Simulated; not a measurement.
**Perturbing CaP2H2O7**

Base: a COD entry, its atoms then relaxed with PBE in this cell.

```xyz
24
Lattice="3.6638 -4.0641 0.0000 3.6638 4.0641 0.0000 -1.9029 0.0000 9.5760" Properties=species:S:1:pos:R:3 pbc="T T T"
Ca    0.0000    0.0000    0.0000
Ca   -0.9515    0.0000    4.7880
H     1.4467    1.6696    3.3362
H     4.9295    1.6696    1.4518
H     3.9780   -1.6696    6.2398
H     0.4952   -1.6696    8.1242
P     4.5112   -0.9253    1.8090
P     1.8650   -0.9253    2.9790
P     0.9135    0.9253    7.7669
P     3.5597    0.9253    6.5970
O     5.3115    0.2008    1.1833
O     1.0646    0.2008    3.6047
O     0.1132   -0.2008    8.3926
O     4.3601   -0.2008    5.9713
O     5.3076   -1.4082    3.1110
O     1.0686   -1.4082    1.6770
O     0.1171    1.4082    6.4650
O     4.3561    1.4082    7.8989
O     4.1395   -2.0931    0.9569
O     2.2366   -2.0931    3.8311
O     1.2852    2.0931    8.6191
O     3.1881    2.0931    5.7449
O     3.1881   -0.1864    2.3940
O     2.2366    0.1864    7.1820
```

Sites (sets of like atoms) are named by element and the number of their first atom in this list.

Level of theory: DFT, PBE, plane waves and PAW, scalar-relativistic, 420 eV cutoff, Γ-centred 4×4×3 k-points, Fermi–Dirac smearing 0.02 eV.

**Question.** Variant: atom 13 (O) moved by 0.15 Å along (0.150, 0.000, 0.000) Å. What happens to the gradients (10²¹ V/m²)?

**Answer.** 

```json
{"site": "Ca1", "atoms": "1", "V_zz base": "-3.31", "η base": "0.96", "V_zz variant": "-3.81", "η variant": "0.49"}
{"site": "Ca2", "atoms": "2", "V_zz base": "-3.31", "η base": "0.96", "V_zz variant": "-3.31", "η variant": "0.98"}
{"site": "H5", "atoms": "5", "V_zz base": "2.09", "η base": "0.13", "V_zz variant": "2.08", "η variant": "0.13"}
{"site": "H6", "atoms": "6", "V_zz base": "2.09", "η base": "0.13", "V_zz variant": "2.10", "η variant": "0.13"}
{"site": "P9", "atoms": "9", "V_zz base": "-5.44", "η base": "0.80", "V_zz variant": "-6.76", "η variant": "0.73"}
{"site": "P10", "atoms": "10", "V_zz base": "-5.44", "η base": "0.80", "V_zz variant": "-5.26", "η variant": "0.75"}
{"site": "O13", "atoms": "13", "V_zz base": "8.68", "η base": "0.39", "V_zz variant": "6.92", "η variant": "0.29"}
{"site": "O14", "atoms": "14", "V_zz base": "8.68", "η base": "0.39", "V_zz variant": "8.64", "η variant": "0.38"}
{"site": "O17", "atoms": "17", "V_zz base": "10.75", "η base": "0.98", "V_zz variant": "10.70", "η variant": "0.97"}
{"site": "O18", "atoms": "18", "V_zz base": "10.75", "η base": "0.98", "V_zz variant": "-10.59", "η variant": "0.99"}
{"site": "O19", "atoms": "19", "V_zz base": "8.46", "η base": "0.04", "V_zz variant": "8.50", "η variant": "0.05"}
{"site": "O21", "atoms": "21", "V_zz base": "8.46", "η base": "0.04", "V_zz variant": "8.33", "η variant": "0.14"}
{"site": "O22", "atoms": "22", "V_zz base": "8.46", "η base": "0.04", "V_zz variant": "8.40", "η variant": "0.03"}
{"site": "O24", "atoms": "24", "V_zz base": "12.69", "η base": "0.54", "V_zz variant": "12.14", "η variant": "0.59"}
```

The largest change of V_zz along a kept axis is on O13, from 8.68 to 6.92. In per cent, |V_zz| changes by 0 to +15 on Ca, 0 on H, -3 to +24 on P, -20 to 0 on O (all sites that start above 0.5, bar those whose gradient vanishes or changes sign or whose main axis turns by over 40°). Where |V_zz| stays above 0.1 and the axes keep their order, η moves most on Ca1, from 0.96 to 0.49. On O18 the largest principal value lies along another axis in the second run, so the two V_zz can't be compared directly. The table leaves out 10 of the 24 sites, with |V_zz| up to 12.70; their tensors move by 0.08 at most along any direction. The statements above cover all sites. The number of symmetry-distinct sites goes from 7 to 24.

For the variant: The atoms aren't relaxed after the move (largest force 4.6 eV/Å).

Timing: of two timed runs behind this (inputs of 24 atoms), the shorter needed 63 s of wall time and the longer 2.1 min, on one thread of Intel Xeon 6975P-C (Granite Rapids). Launch command: `dft run input.yaml --threads 1 --pin off --max-ram 3072MiB --backend cpu --events-out ev --progress --plain --runs-dir out`. The hosts were shared with other jobs. The program was a development build.
